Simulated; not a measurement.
## Sn2Pt: the effect of target pressure

Crystal: Sn2Pt.

```
Pt Sn
1.0
     0.00000    3.21250    3.21250
     3.21250    0.00000    3.21250
     3.21250    3.21250    0.00000
Pt Sn
1 2
Direct
  0.00000 0.00000 0.00000
  0.75000 0.75000 0.75000
  0.25000 0.25000 0.25000
```

Alike in all runs:

* Program: an electronic-structure code
* Task: relaxation of cell and atoms
* Functional: r2SCAN
* Potentials or basis: built-in PAW
* Cutoff: 500 eV (not typed: the program's choice for these potentials)
* k mesh: 7 × 7 × 7
* Occupations: fermi-dirac, width 0.05 eV
* Spin: no spin polarisation

Each run relaxes the cell or the atoms first.

```tsv
target pressure	relaxed volume (Å³/atom)
0 GPa	22.72
2 GPa	22.33
5 GPa	?
10 GPa	21.05
20 GPa	19.84
30 GPa	18.94
```

Task: What does the run with target pressure 5 GPa give?

Result: Relaxed volume 21.80 Å³/atom.

Worked out: In Murnaghan's law V^(-B') rises as a straight line in P. The other rows fit best with B' = 4.1, V0 = 22.72 Å³/atom and B0 = 111 GPa, which gives 21.80 Å³/atom at 5 GPa, against the run's 21.80.

Caveats: the plane-wave basis is chosen anew once the cell has moved, so the energies of steps on either side of that aren't comparable; the PAW data sets come from PBE, with cores solved anew for the run's functional, which leaves a small shift of forces and pressure.

Time and hardware: 6 timed runs behind this (r2SCAN cell relaxation; inputs of 3 atoms) took 12 to 21 s of wall time each (median 16 s), on 2 threads of Arm Neoverse V2. Launch command: `dft run input.yaml --threads 2 --pin off --max-ram 5632MiB --backend cpu --events-out ev --progress --plain --runs-dir out`. The hosts were shared, so the times are rough. The program was a development build.
